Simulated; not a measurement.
**How far is PAW off for AgBiSe2?**

```
Ag Bi Se
1.0
     2.08586    1.20427    6.58492
    -2.08586    1.20427    6.58492
     0.00000   -2.40854    6.58492
Ag Bi Se
1 1 2
Direct
  0.00000 0.00000 0.00000
  0.50000 0.50000 0.50000
  0.25379 0.25379 0.25379
  0.74621 0.74621 0.74621
```

Atom numbers follow the list: Ag1, Bi2, Se3, Se4.

Structure from Materials Project entry mp-27916 (possibly hypothetical), not relaxed further.

Spin–orbit coupling is left out, though it moves levels of the heavy atoms by tenths of an eV or more.

Levels of theory: DFT, LDA, PAW with the program's default frozen-core files, scalar-relativistic; DFT, LDA, all-electron PAW with datasets made for the crystal, scalar-relativistic; DFT, LDA, all-electron LAPW, scalar-relativistic.

For PAW: a Γ-centred 9×9×9 k mesh, Fermi–Dirac smearing of 0.02 eV, cutoff 420 eV, no spin polarisation; the PAW files were made with PBE, and the program remakes their frozen cores for this functional. The crystal-made all-electron datasets (AE datasets) take a cutoff of 260 eV at this cell. LAPW targets a basis error of 0.5 meV/atom. The runs share mesh, smearing and spin set-up. Plane-wave (PAW) pressures include the program's estimate of the Pulay term.

Stress and pressure are positive in compression.

Levels count from the top of the valence band.

```tsv
quantity	PAW	AE datasets	LAPW
pressure (GPa)	-4.29	-4.28	-4.28
stress xx (GPa)	-4.33	-4.31	-4.31
stress zz (GPa)	-4.21	-4.20	-4.20
force on Se3, z (eV/Å)	0.238	0.239	0.240
band gap (eV)	0.057	0.057	0.057
highest filled level at F (eV)	-0.465	-0.465	-0.465
lowest empty level at F (eV)	0.860	0.859	0.859
highest filled level at H0 (eV)	-0.774	-0.774	-0.774
lowest empty level at H0 (eV)	0.931	0.930	0.930
highest filled level at Γ (eV)	-0.613	-0.613	-0.613
lowest empty level at Γ (eV)	0.573	0.572	0.572
```

PAW's pressure differs from the LAPW value by about 0.01 GPa or less.

Timing: 3 timed runs behind this (inputs of 4 atoms) took 49 s to 3.6 min of wall time each, on one thread (processor not recorded). Launch command: `dft run input.yaml --threads 1 --pin off --max-ram 3072MiB --backend cpu --events-out ev --progress --plain --runs-dir out`. The program was a development build.
